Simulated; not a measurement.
# ZnNi under pressure

The calculation used DFT PBEsol, scalar-relativistic, plane waves, PAW. (420 eV cutoff, 16×16×14 k-mesh, Gaussian smearing of 0.10 eV, no spin polarisation)

Starting point, cell and atoms relaxed:

```xyz
2
Lattice="2.6685 0.0000 0.0000 0.0000 2.6685 0.0000 0.0000 0.0000 3.2208" Properties=species:S:1:pos:R:3 pbc="T T T"
Zn    1.3343    1.3343    1.6104
Ni    0.0000    0.0000    0.0000
```

Cell and atoms are relaxed at each pressure within the symmetry of the start, at zero temperature, so transitions that lower the symmetry aren't seen. The k-mesh given is that at zero pressure and may differ at others. a, b and c are the lengths of the cell vectors above.

```tsv
P (GPa)	V (Å³/atom)	V/V0	a (Å)	b (Å)	c (Å)
-2	11.60	1.012	2.678	2.678	3.236
0	11.47	1.000	2.669	2.669	3.221
2	11.34	0.989	2.658	2.658	3.208
5	11.16	0.973	2.644	2.644	3.191
10	10.89	0.950	2.623	2.623	3.166
20	10.45	0.911	2.588	2.588	3.122
40	9.79	0.854	2.532	2.532	3.054
```

(1) What bulk modulus and pressure derivative fit these points?

Answers

(1) A third-order Birch–Murnaghan fit gives B0 = 173 GPa and B0' = 4.8.

Run times: 7 of the runs behind this (inputs of 2 atoms) took 28 to 35 s of wall time each (median 34 s), on one thread of Arm Neoverse V2. For example: PBEsol cell relaxation, 35 s. The hosts were shared, so the times are rough. The program was a development build.
